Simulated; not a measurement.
**Varying the input for CaSe**

All trials start from this input:

```yaml
crystal:
  lattice:
    - [0.0, 2.9702381052, 2.9702381052]
    - [2.9702381052, 0.0, 2.9702381052]
    - [2.9702381052, 2.9702381052, 0.0]
  atoms:
    - { symbol: Ca, position: [0.0, 0.0, 0.0] }
    - { symbol: Se, position: [0.5, 0.5, 0.5] }
basis:
  ecutwfc: 420
kpoints:
  mp_grid: { grid: [4, 4, 4] }
hamiltonian:
  xc: pbe
scf:
  occupations: { method: gaussian, width: 0.1 }
output:
  forces: true
  stress: true
  eigenvalues: true
```

Command:

```bash
dft run input.yaml --threads 1 --pin off --max-ram 1331MiB --backend cpu --events-out ev --progress --plain --runs-dir out
```

The run converges in 6 SCF iterations on 8 irreducible k-points: pressure 0.55 GPa, gap on the sampled k-points 2.05 eV.

These settings were drawn at random to show what each does; none of the numbers is a converged property of the crystal. Each trial's input is given as a difference from the reference's; energies are extrapolated to zero smearing where there is one, and pressure is positive in compression. Charged cells sit in a uniform background, and their pressures hang on that convention.

Question: Trial 1:

```diff
 kpoints:
-  mp_grid: { grid: [4, 4, 4] }
+  mp_grid: { kspacing: 0.65 }
 hamiltonian:
-  xc: pbe
+  xc: pbesol
+  hubbard: { sites: [{ species: Se, l: p, u_eff: 6.7 }] }
 scf:
+  n_extra_bands: 30
+  mixing: { algorithm: broyden, ndim: 1 }
+  max_iter: 80
+  convergence: { dr2_threshold: "1e-10 eV" }
```

What happens?

Answer: The run converges in 14 SCF iterations on 4 irreducible k-points: pressure -2.17 GPa, gap on the sampled k-points 4.59 eV. Under a U the state reached may not be the lowest.

Question: Trial 2:

```diff
 basis:
-  ecutwfc: 420
+  ecutwfc: 500
+  ecutrho_ratio: 10
 hamiltonian:
-  xc: pbe
+  xc: r2scan
 output:
-  forces: true
+  forces: false
```

What happens?

Answer: The run converges in 6 SCF iterations on 8 irreducible k-points: pressure -0.06 GPa, gap on the sampled k-points 2.52 eV.

Question: Trial 3 (atoms moved):

```diff
 crystal:
   atoms:
-    - { symbol: Ca, position: [0.0, 0.0, 0.0] }
-    - { symbol: Se, position: [0.5, 0.5, 0.5] }
+    - { symbol: Ca, position: [0.0955024578, -0.0003429881, -0.0383681407] }
+    - { symbol: Se, position: [0.5454520583, 0.4768249103, 0.5065082063] }
+total_charge: -0.1
 basis:
-  ecutwfc: 420
+  ecutwfc: "22 Ha"
 kpoints:
-  mp_grid: { grid: [4, 4, 4] }
+  mp_grid: { grid: [2, 2, 2] }
```

What does the program give?

Answer: The run converges in 6 SCF iterations on 8 irreducible k-points: pressure 2.21 GPa (with the neutralising background of the charged cell), largest force 0.302 eV/Å, no gap.

Question: Trial 4:

```diff
 hamiltonian:
-  xc: pbe
+  xc: blyp
 scf:
+  convergence: { dr2_threshold: "1e-11 eV" }
+relax:
+  adjacent_minimum: "off"
+  f_tol: 0.005
+  max_steps: 10
```

What does the program give?

Answer: The relaxation ends after 1 step and 8 SCF iterations, 0.00 meV per atom in free energy under its start, at 26.20 Å³/atom: pressure 2.55 GPa, gap on the sampled k-points 2.17 eV.

Question: Trial 5:

```diff
 kpoints:
-  mp_grid: { grid: [4, 4, 4] }
+  mp_grid: { grid: [6, 6, 6] }
 scf:
+  n_extra_bands: 30
```

What happens?

Answer: The run converges in 6 SCF iterations on 16 irreducible k-points: energy 7.43 meV per atom below the reference, pressure 0.44 GPa, gap on the sampled k-points 2.06 eV.

Question: Trial 6:

```diff
 kpoints:
-  mp_grid: { grid: [4, 4, 4] }
+  mp_grid: { grid: [2, 2, 2] }
 scf:
+  max_iter: 60
```

What does the program give?

Answer: The run converges in 7 SCF iterations on 3 irreducible k-points: energy 336 meV per atom above the reference, pressure 3.55 GPa, gap on the sampled k-points 1.87 eV.

Question: Trial 7 (origin moved):

```diff
 crystal:
   atoms:
-    - { symbol: Ca, position: [0.0, 0.0, 0.0] }
-    - { symbol: Se, position: [0.5, 0.5, 0.5] }
+    - { symbol: Ca, position: [0.721, 0.278, 0.133] }
+    - { symbol: Se, position: [1.221, 0.778, 0.633] }
+  symmetry: { tolerance: 0.001 }
 basis:
-  ecutwfc: 420
+  ecutwfc: "21 Ry"
 hamiltonian:
+  hubbard: { sites: [{ species: Se, l: p, u_eff: 2.0 }], projectors: atomic }
+  pseudopotentials: { kind: nc }
 scf:
-  occupations: { method: gaussian, width: 0.1 }
+  occupations: { method: tetrahedron }
+  lower_state_search: "off"
```

What happens?

Answer: The run converges in 8 SCF iterations on 8 irreducible k-points: pressure -20.14 GPa (unreliable at so low a cutoff), gap on the sampled k-points 4.28 eV. It warns that the printed bands weren't solved further after the SCF; that the cutoff lies under the recommended one, 1170 eV for these potentials; that forces and stress under tetrahedra may miss the energy's slope.

Question: Trial 8 (volume scaled):

```diff
 crystal:
   lattice:
-    - [0.0, 2.9702381052, 2.9702381052]
-    - [2.9702381052, 0.0, 2.9702381052]
-    - [2.9702381052, 2.9702381052, 0.0]
+    - [0.0, 2.9492991747, 2.9492991747]
+    - [2.9492991747, 0.0, 2.9492991747]
+    - [2.9492991747, 2.9492991747, 0.0]
-basis:
-  ecutwfc: 420
+basis: {}
 kpoints:
-  mp_grid: { grid: [4, 4, 4] }
+  mp_grid: { grid: [1, 1, 1], shift: [0.5, 0.5, 0] }
+  band_path: { path: [[0, 0, 0], [0.5, 0, 0], [0.5, 0.5, 0.5]], npoints: 4 }
 hamiltonian:
-  xc: pbe
+  xc: lda
 scf:
-  occupations: { method: gaussian, width: 0.1 }
+  occupations: { method: cold }
```

What does the program give?

Answer: The run converges in 6 SCF iterations on 1 irreducible k-point: pressure 6.98 GPa, gap on the sampled k-points 2.34 eV.

Question: Trial 9:

```diff
 basis:
-  ecutwfc: 420
+  ecutwfc: 230
 hamiltonian:
+  hubbard: { sites: [{ species: Se, l: p, u_eff: 8.2 }] }
```

What happens?

Answer: The run converges in 7 SCF iterations on 8 irreducible k-points: pressure -0.22 GPa (unreliable at so low a cutoff), gap on the sampled k-points 5.08 eV. It warns that the cutoff lies under the recommended one, 420 eV for these potentials.

Question: Trial 10 (strained):

```diff
 crystal:
   lattice:
-    - [0.0, 2.9702381052, 2.9702381052]
-    - [2.9702381052, 0.0, 2.9702381052]
-    - [2.9702381052, 2.9702381052, 0.0]
+    - [-0.020067331, 3.5779188899, 2.8841834867]
+    - [2.8586980849, -0.1192915545, 2.9834077102]
+    - [2.5569250836, 3.375370112, 0.1824814469]
 basis:
+  ecutrho_ratio: 10
 kpoints:
-  mp_grid: { grid: [4, 4, 4] }
+  mp_grid: { kspacing: 0.98 }
+  band_path: { path: [VBM, CBM], npoints: 5 }
 hamiltonian:
+  dispersion: d4
 scf:
+  n_extra_bands: 12
```

How does this run end?

Answer: The run converges in 6 SCF iterations on 8 irreducible k-points: pressure 3.18 GPa, gap on the sampled k-points 1.52 eV.

Question: Trial 11:

```diff
 kpoints:
-  mp_grid: { grid: [4, 4, 4] }
+  mp_grid: { grid: [5, 4, 4] }
 scf:
-  occupations: { method: gaussian, width: 0.1 }
+  occupations: { method: tetrahedron_uncorrected }
+  mixing: { algorithm: broyden, ndim: 12 }
+  max_iter: 78
```

What does the program give?

Answer: The run converges in 5 SCF iterations on 27 irreducible k-points: energy 3.70 meV per atom below the reference, pressure 0.49 GPa, gap on the sampled k-points 2.06 eV. It warns that the printed bands weren't solved further after the SCF; that the mesh lowers the symmetry.

Question: Trial 12:

```diff
 kpoints:
-  mp_grid: { grid: [4, 4, 4] }
+  mp_grid: { grid: [1, 4, 2], shift: [0.5, 0.5, 0] }
 output:
-  forces: true
+  forces: false
```

What does the program give?

Answer: The run converges in 6 SCF iterations on 2 irreducible k-points: energy 313 meV per atom below the reference, pressure -1.04 GPa, gap on the sampled k-points 3.49 eV. It warns that the mesh lowers the symmetry.

Wall-clock times with 2 atoms in the input: LDA single point, 1.6 s; PBE+U single point (2 runs), 1.1 to 2.9 s each; PBE single point (6 runs), 1.3 to 3.5 s each; BLYP relaxation, 2.4 s; PBEsol+U single point, 4 s; r2SCAN single point, 10 s; PBE+D4 single point, 28 s. They ran on one thread (processor not recorded). The times give a sense of scale, and aren't a controlled comparison. The program was a development build.
